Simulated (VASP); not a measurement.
# TiSi (Amm2) in VASP: further runs

Aim: see how the results for TiSi move with the level of theory and the settings. Levels: BLYP, AM05. Tasks: band structure.

Program: VASP 6.6.1. These are calculated values, not measurements. Logs are shortened: lines on timing, memory, paths and dates and some standing lists are left out, and cuts for length are marked.

### 1 The structure

Symmetry: Amm2, No. 38, orthorhombic system. The conventional cell has a = 3.799 Å, b = 3.613 Å, c = 4.279 Å, α = 90.00°, β = 90.00°, γ = 90.00°. Ti (site symmetry mm2) has 8 Si at 2.62 to 2.90 Å and 4 Ti at 2.80 Å as nearest neighbours. Around Si (site symmetry mm2) lie 8 Ti at 2.62 to 2.90 Å and 4 Si at 2.80 Å.

The cell comes from a database or a generator and needn't be the stable form of this composition.

### 2 Band structure, BLYP

File POSCAR:

```
TiSi
1.0
    3.7989490000      0.0000000000      0.0000000000
    0.0000000000      1.8066970000      2.1394810000
    0.0000000000     -1.8066970000      2.1394810000
Ti Si
1 1
Direct
    0.0000000000      0.0448360000      0.0448360000
    0.5000000000      0.5566640000      0.5566640000
```

File INCAR.step1:

```
SYSTEM = TiSi
PREC = Accurate
ENCUT = 520
EDIFF = 1E-7
ISMEAR = -1
SIGMA = 0.05
LREAL = .FALSE.
LASPH = .TRUE.
NELM = 80
ALGO = Normal
ISIF = 2
LWAVE = .FALSE.
LCHARG = .TRUE.
LMAXMIX = 4
GGA = B5
ALDAX = 1.0
AGGAX = 1.0
AGGAC = 1.0
ALDAC = 0.0
NBANDS = 15
```

File KPOINTS.step1:

```
Automatic mesh
0
G
  7 10 10
  0 0 0
```

File INCAR.step2:

```
SYSTEM = TiSi
PREC = Accurate
ENCUT = 520
EDIFF = 1E-7
ISMEAR = 0
SIGMA = 0.05
LREAL = .FALSE.
LASPH = .TRUE.
NELM = 80
ALGO = Normal
ISIF = 2
LWAVE = .FALSE.
LCHARG = .FALSE.
LMAXMIX = 4
GGA = B5
ALDAX = 1.0
AGGAX = 1.0
AGGAC = 1.0
ALDAC = 0.0
NBANDS = 15
ICHARG = 11
```

File KPOINTS.step2:

```
path GXSRAZGYX1A1TY,ZT
20
line-mode
reciprocal
 0.0000000000  0.0000000000  0.0000000000  G
 0.0000000000  0.4282763720 -0.4282763720  X

 0.0000000000  0.4282763720 -0.4282763720  X
 0.0000000000  0.0000000000 -0.5000000000  S

 0.0000000000  0.0000000000 -0.5000000000  S
-0.5000000000  0.0000000000 -0.5000000000  R

-0.5000000000  0.0000000000 -0.5000000000  R
-0.5000000000  0.4282763720 -0.4282763720  A

-0.5000000000  0.4282763720 -0.4282763720  A
-0.5000000000  0.0000000000  0.0000000000  Z

-0.5000000000  0.0000000000  0.0000000000  Z
 0.0000000000  0.0000000000  0.0000000000  G

 0.0000000000  0.0000000000  0.0000000000  G
 0.0000000000 -0.5000000000 -0.5000000000  Y

 0.0000000000 -0.5000000000 -0.5000000000  Y
 0.0000000000 -0.4282763720 -0.5717236280  X1

 0.0000000000 -0.4282763720 -0.5717236280  X1
-0.5000000000 -0.4282763720 -0.5717236280  A1

-0.5000000000 -0.4282763720 -0.5717236280  A1
-0.5000000000 -0.5000000000 -0.5000000000  T

-0.5000000000 -0.5000000000 -0.5000000000  T
 0.0000000000 -0.5000000000 -0.5000000000  Y

-0.5000000000  0.0000000000  0.0000000000  Z
-0.5000000000 -0.5000000000 -0.5000000000  T
```

Potentials or basis: VASP PAW PBE potentials, release 64 (Ti_sv, Si).

Launch:

```console
$ cat potpaw_PBE.64/Ti_sv/POTCAR potpaw_PBE.64/Si/POTCAR > POTCAR
$ cp INCAR.step1 INCAR
$ cp KPOINTS.step1 KPOINTS
$ mpirun -np 1 vasp_std > vasp.out
$ cp INCAR.step2 INCAR
$ cp KPOINTS.step2 KPOINTS
$ mpirun -np 1 vasp_std > vasp.out
```

OUTCAR:

```text
SYSTEM = TiSi
   PREC = Accurate
   ENCUT = 520
   EDIFF = 1E-7
   ISMEAR = 0
   LREAL = .FALSE.
   LASPH = .TRUE.
   NELM = 80
   ISIF = 2
   GGA = B5
   ICHARG = 11

 ion  position               nearest neighbor table
   1  0.000  0.045  0.045-   2 2.62   2 2.62   2 2.62   2 2.62   2 2.82   2 2.82   2 2.90   2 2.90

   2  0.500  0.557  0.557-   1 2.62   1 2.62   1 2.62   1 2.62   1 2.82   1 2.82   1 2.90   1 2.90

  LATTYP: Found a base centered orthorhombic cell.
 ALAT       =     3.6133940000
 B/A-ratio  =     1.1841946934
 C/A-ratio  =     1.0513519976

  Lattice vectors:

 A1 = (   0.0000000000,   1.8066970000,  -2.1394810000)
 A2 = (   0.0000000000,   1.8066970000,   2.1394810000)
 A3 = (   3.7989490000,   0.0000000000,   0.0000000000)

Analysis of symmetry for initial positions (statically):
=====================================================================
 Subroutine PRICEL returns:
 Original cell was already a primitive cell.

 Routine SETGRP: Setting up the symmetry group for a
 base centered orthorhombic supercell.

 Subroutine GETGRP returns: Found  4 space group operations
 (whereof  4 operations were pure point group operations)
 out of a pool of  8 trial point group operations.

The static configuration has the point symmetry C_2v.

Analysis of symmetry for dynamics (positions and initial velocities):
=====================================================================
 Subroutine PRICEL returns:
 Original cell was already a primitive cell.

 Routine SETGRP: Setting up the symmetry group for a
 base centered orthorhombic supercell.

 Subroutine GETGRP returns: Found  4 space group operations
 (whereof  4 operations were pure point group operations)
 out of a pool of  8 trial point group operations.

The dynamic configuration has the point symmetry C_2v.

 Subroutine INISYM returns: Found  4 space group operations
 (whereof  4 operations are pure point group operations),
 and found     1 'primitive' translations

----------------------------------------------------------------------------------------

                                     Primitive cell

  volume of cell :      29.3689

  direct lattice vectors                    reciprocal lattice vectors
     3.798949000  0.000000000  0.000000000     0.263230699  0.000000000  0.000000000
     0.000000000  1.806697000  2.139481000     0.000000000  0.276748121  0.233701538
     0.000000000 -1.806697000  2.139481000     0.000000000 -0.276748121  0.233701538

  length of vectors
     3.798949000  2.800273736  2.800273736     0.263230699  0.362223593  0.362223593

  position of ions in fractional coordinates (direct lattice)
     0.000000000  0.044836000  0.044836000
[... 82 lines left out ...]
   POTIM  = 0.5000    time-step for ionic-motion
   TEBEG  =    0.0;   TEEND  =   0.0 temperature during run
   PSTRESS=    0.0 pullay stress
   NELECT =      16.0000    total number of electrons
   NUPDOWN=      -1.0000    fix difference up-down
   EMIN   =  10.00;   EMAX   =-10.00  energy-range for DOS
   EFERMI =   0.00;   METHOD = LEGACY
   ISMEAR =     0;   SIGMA  =   0.05  broadening in eV -4-tet -1-fermi 0-gaus
   EFERMI_NEDOS =   21; number of points for ismear=-14 and -15
   IALGO  =     38    algorithm
   IMIX   =      4    mixing-type and parameters
     AMIX     =   0.40;   BMIX     =  1.00
     AMIX_MAG =   1.60;   BMIX_MAG =  1.00
  volume/ion in A,a.u.               =      14.68        99.10
  Fermi-wavevector in a.u.,A,eV,Ry     =   1.337065  2.526686 24.323706  1.787742
  Thomas-Fermi vector in A             =   2.465642
   LORBIT       =      0    0 simple, 1 ext, 2 COOP (PROOUT), +10 PAW based schemes
   GGA     = B5    functional components
   LHFCALC =     F    Hartree Fock is set to
   AEXX    =    0.0000 exact exchange contribution
   IVDW    =     0    specifies the selected vdW correction
   LEPSILON=     F    determine dielectric tensor
   LRPA    =     F    only Hartree local field effects (RPA)
 non-spin polarized calculation
 Gauss-broadening in eV      SIGMA  =   0.05
  energy-cutoff  :      520.00
  volume of cell :       29.37
 maximum number of plane-waves:       814

 number of electron      16.0000003 magnetization

 Free energy of the ion-electron system (eV)
  ---------------------------------------------------
  ext. energy  EPLUGINS =         0.00000000
  ---------------------------------------------------
  free energy    TOTEN  =       -11.43354755 eV

  energy without entropy =      -11.43207862  energy(sigma->0) =      -11.43281309

 E-fermi :  10.0820     XC(G=0): -11.1145

 val. band max:       10.0764336932   @ k =  -0.1842   0.0000   0.0000
 cond. band min:      10.0849370776   @ k =  -0.5000   0.2930  -0.4509
 fundamental gap:      0.0085033844
 Fermi energy:        10.0819839815

 k-point     1 :       0.0000    0.0000    0.0000
  band No.  band energies     occupation
      1     -46.0220      2.00000
      2     -22.5914      2.00000
      3     -22.1847      2.00000
      4     -22.0786      2.00000
      5      -1.0808      2.00000
      6       8.2561      2.00000
      7       8.9499      2.00000
      8       9.3842      2.00000
      9      12.0475      0.00000
     10      12.7945      0.00000
     11      13.2617      0.00000
     12      15.5341      0.00000
     13      16.4958      0.00000
     14      16.8815      0.00000
[... 401 lines left out ...]
      2     -22.5886      2.00000
      3     -22.4957      2.00000
      4     -22.4774      2.00000
      5       4.3143      2.00000
      6       6.5983      2.00000
      7       7.9383      2.00000
      8       9.2701      2.00000
      9      10.1377      0.11497
     10      10.8965      0.00000
     11      13.6762      0.00000
     12      14.2428      0.00000
     13      14.9503      0.00000
     14      18.1034      0.00000
     15      19.9183      0.00000

 [... further k-points ...]
[... 5 lines left out ...]
  --------------------------------------------------------------------------------------
  -------------------------------------------------------------------------------------
  Total       -6.4889080      0.4105417      2.7307037      0.0000000      0.0000000      0.0000000
  in kB     -353.9932512     22.3965230    148.9697012      0.0000000      0.0000000      0.0000000
  external PRESSURE =     -60.8756757 kB  Pullay stress =       0.0000000 kB

 VOLUME and BASIS-vectors are now :
 -----------------------------------------------------------------------------
  energy-cutoff  :      520.00
  volume of cell :       29.37
      direct lattice vectors                 reciprocal lattice vectors
     3.798949000  0.000000000  0.000000000     0.263230699  0.000000000  0.000000000
     0.000000000  1.806697000  2.139481000     0.000000000  0.276748121  0.233701538
     0.000000000 -1.806697000  2.139481000     0.000000000 -0.276748121  0.233701538

 POSITION                                       TOTAL-FORCE (eV/Angst)
 -----------------------------------------------------------------------------------
      0.00000      0.00000      0.19185         0.000000      0.000000     -0.030149
      1.89947      0.00000      2.38194         0.000000      0.000000      0.030149
 -----------------------------------------------------------------------------------
    total drift:                               -0.000000      0.000000     -0.007868

  FREE ENERGIE OF THE ION-ELECTRON SYSTEM (eV)
  ---------------------------------------------------
  free  energy   TOTEN  =       -11.4335475531 eV

  energy  without entropy=      -11.4320786177  energy(sigma->0) =      -11.43281309
```

OSZICAR.step1:

```text
N       E                     dE             d eps       ncg     rms          rms(c)
DAV:   1     0.105947407956E+03    0.10595E+03   -0.70618E+03  3720   0.116E+03
DAV:   2    -0.625289652494E+01   -0.11220E+03   -0.10666E+03  3888   0.312E+02
DAV:   3    -0.133395481218E+02   -0.70867E+01   -0.69265E+01  6093   0.666E+01
DAV:   4    -0.135299445779E+02   -0.19040E+00   -0.19017E+00  4065   0.105E+01
DAV:   5    -0.135367195029E+02   -0.67749E-02   -0.67744E-02  5561   0.180E+00    0.108E+01
DAV:   6    -0.123146374014E+02    0.12221E+01   -0.44151E+00  4471   0.295E+01    0.383E+00
DAV:   7    -0.121043738913E+02    0.21026E+00   -0.65718E-01  4226   0.112E+01    0.267E+00
DAV:   8    -0.121051770475E+02   -0.80316E-03   -0.12371E-01  4462   0.402E+00    0.838E-01
DAV:   9    -0.120984732004E+02    0.67038E-02   -0.23499E-02  4224   0.220E+00    0.258E-01
DAV:  10    -0.120991036596E+02   -0.63046E-03   -0.15040E-03  4416   0.400E-01    0.579E-02
DAV:  11    -0.120991177009E+02   -0.14041E-04   -0.15949E-04  4759   0.103E-01    0.515E-02
DAV:  12    -0.120991117750E+02    0.59260E-05   -0.16982E-05  4308   0.478E-02    0.105E-02
DAV:  13    -0.120991107971E+02    0.97787E-06   -0.13944E-06  4830   0.103E-02    0.181E-03
DAV:  14    -0.120991108113E+02   -0.14247E-07   -0.15364E-07  3741   0.271E-03
   1 F= -.12099111E+02 E0= -.12094393E+02  d E =-.943476E-02
```

Run time: 73 s. Hardware: 1 thread of Intel Xeon Platinum 8375C at 2.90GHz (Ice Lake), shared host; peak memory 0.22 GiB.

What came out:

```
Band gap along the path : none (metal or under the smearing width)
```

Levels at the corners of the path, in eV from the Fermi level:
| point | band 4 | band 5 | band 6 | band 7 | band 8 | band 9 | band 10 | band 11 | band 12 | band 13 |
| --- | --- | --- | --- | --- | --- | --- | --- | --- | --- | --- |
| Γ | -32.57 | -11.57 | -2.23 | -1.54 | -1.10 | 1.56 | 2.31 | 2.78 | 5.05 | 6.01 |
| X | -32.96 | -5.91 | -3.53 | -2.74 | -0.77 | -0.62 | 0.01 | 3.32 | 3.61 | 3.84 |
| X | -32.96 | -5.91 | -3.53 | -2.74 | -0.77 | -0.62 | 0.01 | 3.32 | 3.61 | 3.84 |
| S | -32.58 | -7.60 | -6.10 | -2.79 | -0.87 | 1.70 | 2.24 | 4.08 | 5.09 | 5.53 |
| S | -32.58 | -7.60 | -6.10 | -2.79 | -0.87 | 1.70 | 2.24 | 4.08 | 5.09 | 5.53 |
| R | -32.58 | -7.89 | -4.58 | -2.46 | -1.62 | 1.40 | 1.76 | 1.86 | 3.21 | 5.75 |
| R | -32.58 | -7.89 | -4.58 | -2.46 | -1.62 | 1.40 | 1.76 | 1.86 | 3.21 | 5.75 |
| A | -32.98 | -4.86 | -4.53 | -3.51 | -1.96 | 1.98 | 2.04 | 2.74 | 4.04 | 4.46 |
| A | -32.98 | -4.86 | -4.53 | -3.51 | -1.96 | 1.98 | 2.04 | 2.74 | 4.04 | 4.46 |
| Z | -32.56 | -10.26 | -6.24 | -0.82 | 0.50 | 0.58 | 1.72 | 2.87 | 7.15 | 7.85 |
| Z | -32.56 | -10.26 | -6.24 | -0.82 | 0.50 | 0.58 | 1.72 | 2.87 | 7.15 | 7.85 |
| Γ | -32.57 | -11.57 | -2.23 | -1.54 | -1.10 | 1.56 | 2.31 | 2.78 | 5.05 | 6.01 |
| Γ | -32.57 | -11.57 | -2.23 | -1.54 | -1.10 | 1.56 | 2.31 | 2.78 | 5.05 | 6.01 |
| Y | -32.95 | -5.84 | -3.68 | -1.33 | -1.09 | -0.78 | -0.26 | 2.82 | 3.05 | 3.94 |
| Y | -32.95 | -5.84 | -3.68 | -1.33 | -1.09 | -0.78 | -0.26 | 2.82 | 3.05 | 3.94 |
| X1 | -32.96 | -5.91 | -3.53 | -2.74 | -0.77 | -0.62 | 0.01 | 3.32 | 3.61 | 3.84 |
| X1 | -32.96 | -5.91 | -3.53 | -2.74 | -0.77 | -0.62 | 0.01 | 3.32 | 3.61 | 3.84 |
| A1 | -32.98 | -4.86 | -4.53 | -3.51 | -1.96 | 1.98 | 2.04 | 2.74 | 4.04 | 4.46 |
| A1 | -32.98 | -4.86 | -4.53 | -3.51 | -1.96 | 1.98 | 2.04 | 2.74 | 4.04 | 4.46 |
| T | -32.98 | -4.75 | -3.67 | -3.36 | -3.24 | 2.07 | 2.73 | 3.11 | 3.95 | 4.00 |
| T | -32.98 | -4.75 | -3.67 | -3.36 | -3.24 | 2.07 | 2.73 | 3.11 | 3.95 | 4.00 |
| Y | -32.95 | -5.84 | -3.68 | -1.33 | -1.09 | -0.78 | -0.26 | 2.82 | 3.05 | 3.94 |
| Z | -32.56 | -10.26 | -6.24 | -0.82 | 0.50 | 0.58 | 1.72 | 2.87 | 7.15 | 7.85 |
| T | -32.98 | -4.75 | -3.67 | -3.36 | -3.24 | 2.07 | 2.73 | 3.11 | 3.95 | 4.00 |

Caveat: the log is that of the step along the path at fixed density, whose energy, stress, charges and moments have no meaning; the PAW data sets were made with another functional, which shifts forces and pressure a little.

### 3 Band structure, AM05

POSCAR is that of step 2.

Edit INCAR.step1 of step 2 so:

```diff
@@ -14,7 +14,3 @@
 LMAXMIX = 4
-GGA = B5
-ALDAX = 1.0
-AGGAX = 1.0
-AGGAC = 1.0
-ALDAC = 0.0
+GGA = AM
 NBANDS = 15
```

KPOINTS.step1 is that of step 2.

Edit INCAR.step2 of step 2 so:

```diff
@@ -14,7 +14,3 @@
 LMAXMIX = 4
-GGA = B5
-ALDAX = 1.0
-AGGAX = 1.0
-AGGAC = 1.0
-ALDAC = 0.0
+GGA = AM
 NBANDS = 15
```

KPOINTS.step2 is that of step 2.

Potentials or basis: VASP PAW PBE potentials, release 64 (Ti_sv, Si).

Launch:

```console
$ cat potpaw_PBE.64/Ti_sv/POTCAR potpaw_PBE.64/Si/POTCAR > POTCAR
$ cp INCAR.step1 INCAR
$ cp KPOINTS.step1 KPOINTS
$ mpirun -np 1 vasp_std > vasp.out
$ cp INCAR.step2 INCAR
$ cp KPOINTS.step2 KPOINTS
$ mpirun -np 1 vasp_std > vasp.out
```

It took 73 s on 1 thread of Intel Xeon Platinum 8375C at 2.90GHz (Ice Lake), shared host; peak memory 0.22 GiB.

It converged, with:

| Property | Result |
| --- | --- |
| Band gap along the path | none (metal or under the smearing width) |

Levels at the corners of the path, in eV from the Fermi level:
```csv
point,band 6,band 7,band 8,band 9,band 10,band 11
Γ,-2.35,-1.54,-1.01,1.68,2.38,2.85
X,-3.62,-2.84,-0.73,-0.63,-0.02,3.52
X,-3.62,-2.84,-0.73,-0.63,-0.02,3.52
S,-6.25,-2.75,-0.81,1.74,2.33,4.29
S,-6.25,-2.75,-0.81,1.74,2.33,4.29
R,-4.70,-2.55,-1.67,1.45,1.83,1.90
R,-4.70,-2.55,-1.67,1.45,1.83,1.90
A,-4.60,-3.59,-1.85,1.89,2.11,2.62
A,-4.60,-3.59,-1.85,1.89,2.11,2.62
Z,-6.41,-0.70,0.62,0.65,1.76,2.94
Z,-6.41,-0.70,0.62,0.65,1.76,2.94
Γ,-2.35,-1.54,-1.01,1.68,2.38,2.85
Γ,-2.35,-1.54,-1.01,1.68,2.38,2.85
Y,-3.77,-1.30,-1.27,-0.82,-0.21,3.00
Y,-3.77,-1.30,-1.27,-0.82,-0.21,3.00
X1,-3.62,-2.84,-0.73,-0.63,-0.02,3.52
X1,-3.62,-2.84,-0.73,-0.63,-0.02,3.52
A1,-4.60,-3.59,-1.85,1.89,2.11,2.62
A1,-4.60,-3.59,-1.85,1.89,2.11,2.62
T,-3.75,-3.20,-3.07,2.16,2.49,2.76
T,-3.75,-3.20,-3.07,2.16,2.49,2.76
Y,-3.77,-1.30,-1.27,-0.82,-0.21,3.00
Z,-6.41,-0.70,0.62,0.65,1.76,2.94
T,-3.75,-3.20,-3.07,2.16,2.49,2.76
```

Caveat: the log is that of the step along the path at fixed density, whose energy, stress, charges and moments have no meaning; the PAW data sets were made with another functional, which shifts forces and pressure a little.
